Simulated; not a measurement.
A crystal relaxed with r2SCAN has space group Imm2 (No. 44) and a = 2.616 Å, b = 12.933 Å, c = 4.432 Å.

| atom | site | x | y | z |
| --- | --- | --- | --- | --- |
| Xx | 4d | 0.0000 | 0.3176 | 0.5440 |
| Xx | 2a | 0.0000 | 0.0000 | 0.6972 |
| N | 4d | 0.5000 | 0.3961 | 0.4203 |
| N | 2b | 0.5000 | 0.0000 | 0.5001 |
| N | 4d | 0.0000 | 0.2249 | 0.2703 |

With r2SCAN the valence top lies at k = (0.417, -0.422, -0.417) and the conduction bottom at k = (-0.078, 0.466, 0.076), 3.22 eV higher; the smallest vertical gap, at X, is 3.91 eV. HSE06 gives an indirect gap of 4.13 eV, from k = (0.417, -0.422, -0.417) to k = (-0.078, 0.466, 0.076); the least direct gap is 4.82 eV at X. Meshes: r2SCAN 12×12×12, HSE06 6×6×6.

Problem. Which element is Xx?
A. P
B. As
C. Sb
D. Bi

Solution. A. Xx is P: P3N5 (started from an entry of an open crystallographic database). P has 5 N at 1.71–1.74 Å; P has 4 N at 1.57–1.67 Å; N has 3 P at 1.67–1.74 Å; N has 2 P at 1.57 Å; N has 3 P at 1.71–1.74 Å.

The values are computed, spin-unpolarised, and not measurements.

Where an edge lies off the special points, it is a point of the mesh or the k point where a search put PBE's edge or least direct gap, reused for the other functionals, whose own edges may lie a little apart.

Coordinates of k points refer to the reciprocal vectors of the primitive cell of the runs.

Time and hardware: 6 timed runs behind this (inputs of 8 atoms) took 23 s to 4.4 min of wall time each (median 2.2 min), on 2 threads of AMD EPYC 7R13 (Zen 3), plus one NVIDIA H100 GPU for 2 of the runs. Among them: PBE band structure, 23 s on 2 threads; HSE06 single point, 4 min on one NVIDIA H100 GPU, with 2 threads. This isn't a like-for-like benchmark. The hosts were shared with other jobs. The program was a development build.
